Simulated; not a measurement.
# EuO: convergence with k mesh

Input of the first run (k mesh 3 × 3 × 3); the others differ in this setting and in those tied to it:

File input.yaml:

```yaml
crystal:
  lattice:
    - [0.0, 2.57195, 2.57195]
    - [2.57195, 0.0, 2.57195]
    - [2.57195, 2.57195, 0.0]
  atoms:
    - { symbol: Eu, position: [0.0, 0.0, 0.0], spin: 7.0 }
    - { symbol: O, position: [0.5, 0.5, 0.5] }
hamiltonian:
  xc: r2scan
  pseudopotentials: { kind: paw, source: jth }
magnetization:
  spin_polarized: true
kpoints:
  mp_grid: { grid: [3, 3, 3] }
scf:
  occupations: { method: cold, width: 0.05 }
output:
  forces: true
  stress: true
  eigenvalues: true
```

Potentials or basis: JTH PAW.

Run with:

```bash
$ dft run input.yaml --threads 2 --pin off --max-ram 5632MiB --backend cpu --events-out ev --progress --plain --runs-dir out
```

Hardware: 2 threads of Intel(R) Xeon(R) Platinum 8375C CPU @ 2.90GHz (Ice Lake), with other jobs on the host.

Task: The values tried are 3 × 3 × 3, 4 × 4 × 4, 5 × 5 × 5, 7 × 7 × 7, 8 × 8 × 8, 10 × 10 × 10, 12 × 12 × 12, 15 × 15 × 15, loosest first. From which on does the pressure stay within 0.1 GPa of the tightest run that finished?

Result: From 5 × 5 × 5 on.

```tsv
k mesh	energy less the tightest run, at zero smearing (meV/atom)	pressure (GPa)	absolute moment (μB)	SCF cycles	CPU time (s)	peak memory (GiB)
3 × 3 × 3	13.12	-4.25	7.21	24	11	0.83
4 × 4 × 4	-1.97	-5.26	7.12	23	14	0.86
5 × 5 × 5	-0.17	-5.11	7.19	23	15	0.87
7 × 7 × 7	-0.56	-5.23	7.19	20	21	0.93
8 × 8 × 8	-0.42	-5.09	7.21	23	29	0.98
10 × 10 × 10	-0.01	-5.11	7.21	20	37	1.1
12 × 12 × 12	0.02	-5.14	7.21	23	63	1.1
15 × 15 × 15	0.00	-5.15	7.21	20	83	1.3
```

Against the tightest run, the energy stays within 1 meV/atom from 5 × 5 × 5 on; the absolute moment stays within 0.02 μB from 8 × 8 × 8 on. Meshes of other sizes hit other points, so gaps and Fermi surfaces needn't settle smoothly. The tightest run that finished is the yardstick and may itself not be fully converged.

Caveat, for the tightest run too: the magnetic or orbital state may not be the lowest; spin-orbit coupling is left out, which moves the levels of the heavy elements; a cell with one magnetic atom can't hold antiferromagnetic order, which such compounds often take; without U or exact exchange the f levels are misplaced, which can close gaps and shift moments and volumes. The state reached can hang on the start; a lower one may exist.
